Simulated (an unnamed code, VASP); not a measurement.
**Two plane-wave programs on Cr**

```
CELL_PARAMETERS angstrom
-1.45887 1.45887 1.45887
1.45887 -1.45887 1.45887
1.45887 1.45887 -1.45887
ATOMIC_POSITIONS crystal
Cr 0.00000 0.00000 0.00000
```

Alike in both runs: task relaxation of cell and atoms; functional PBEsol; k mesh 10 × 10 × 10; occupations gaussian, width 0.1 eV; no spin polarisation.

|  | VASP | unnamed code |
| --- | --- | --- |
| version | VASP 6.6.1 | unnamed code |
| potentials or method | VASP PAW PBE potentials, release 64 (Cr_pv) | scalar-relativistic, plane waves, PAW |
| plane-wave cutoff (eV) | 600 | 420 |
| valence electrons in the cell | 12 | 14 |

```tsv
	VASP	unnamed code	unnamed code less VASP
gap on the k mesh at the Fermi level, each at its own relaxed structure (eV)	none	none	-
relaxed volume (Å³/atom)	11.15	11.16	+0.006
relaxed cell length with the largest relative difference (Å)	2.438	2.438	+0.0004
energy change over the relaxation (meV/atom)	-107	-102	+4.9
```

A gap of «none» marks a metal or a gap that the smearing closes. The two sets of potentials don't hold the same shells in valence.

Caveats: the PAW data sets were made with another functional, which shifts forces and pressure a little (VASP); the run has no spin polarisation. Spin polarisation is off, so any magnetic state and its effect on volume and gap are missing.

Run times:

- unnamed code: 2.3 s of wall time on 1 thread of an Arm Neoverse V2, started by `dft run input.yaml --threads 1 --pin off --max-ram 2560MiB --backend cpu --events-out ev --progress --plain --runs-dir out`.

Each run was timed once on a host shared with other jobs, which can slow it. The unnamed code's time covers its whole relaxation, of 4 steps. The unnamed code was a development build. These times show the scale of the cost.
